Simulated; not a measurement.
Crystal: TiAu.

```
CELL_PARAMETERS angstrom
2.98648 0.00000 0.00000
-1.49324 2.58636 0.00000
0.00000 0.00000 4.55402
ATOMIC_POSITIONS crystal
Au 0.33333 0.66667 0.50000
Ti 0.00000 0.00000 0.00000
```

Measurements of this composition are mostly on another form, of space group No. 51.

Base run:

```yaml
Program: an electronic-structure code
Functional: PBEsol
Potentials_or_basis: all-electron LAPW, scalar-relativistic
Cutoff: 238 eV
Density_cutoff: 950 eV
Basis_error_allowed: 0.001 eV/atom
k_mesh: 10 × 10 × 6
Occupations: fermi-dirac, width 0.05 eV
Spin: no spin polarisation
```

Its results: pressure -7.3 GPa.

Task: After a change of settings the same cell gave: pressure -11.4 GPa. Which change was it?
A. occupations from fermi-dirac, width 0.05 eV to gaussian, width 0.1 eV
B. functional from PBEsol to LDA
C. k mesh from 10 × 10 × 6 to 8 × 8 × 4

Result: B.

LDA binds more tightly than PBEsol, so the same cell stands under less pressure.

Not every run made on this cell is shown here.

Wall-clock times with 2 atoms in the input: PBEsol band structure, 24 s; PBEsol single point (2 runs), 28 to 34 s each; LDA band structure, 40 s. They ran on one thread of Arm Neoverse V2. This isn't a like-for-like benchmark. The hosts were shared, so the times are rough. The program was a development build.
